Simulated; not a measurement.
**LiInPt: strain energy, fitted**

LiInPt, P-6m2, a = 4.439 Å, c = 2.893 Å. The structure is a Materials Project entry; whether it is the stable form wasn't checked. The program: PBE, PAW, 420 eV, Γ-centred 12×12×14 mesh on 3 atoms, Gaussian smearing 0.10 eV; no spin polarisation. Series: shear of c along a, cell held, atoms relaxed; x is the strain in per cent (engineering shear). y is the free energy over the unstrained cell, V0 = 16.460 Å³/atom. Symmetry makes y even in x.

| x (%) | y (meV/atom) |
| --- | --- |
| 0.0 | 0.00 |
| 1.0 | 0.14 |
| 2.0 | 0.55 |
| 3.0 | 1.23 |
| 4.0 | ? |
| 6.0 | 4.70 |

**Question.** Fit y = c2 x² + c4 x⁴ to the other rows, turn c2 into a modulus, and predict the missing energy.

**Answer.** Least squares on the rows shown. y = 0.1387 x² − 0.0002250 x⁴. In eV per unit strain² c2 is 1.387; this is the shear stiffness (E = ½ C V0 γ²): 2 × 1.387 × 160.2 / (16.460) = 27 GPa. At x = 4.0 the fit asked for gives 2.16 meV/atom. The run gave 2.16 meV/atom, the same to the digits shown.

Spin–orbit coupling is left out, which can shift energies with elements as heavy as these.

Wall-clock times with 3 atoms in the input, where recorded: PBE single point, 13 s; PBE relaxation (5 runs), 2.2 to 2.3 min each. They ran on one thread (processor not recorded). Each time covers all that its run computed. The program was a development build.
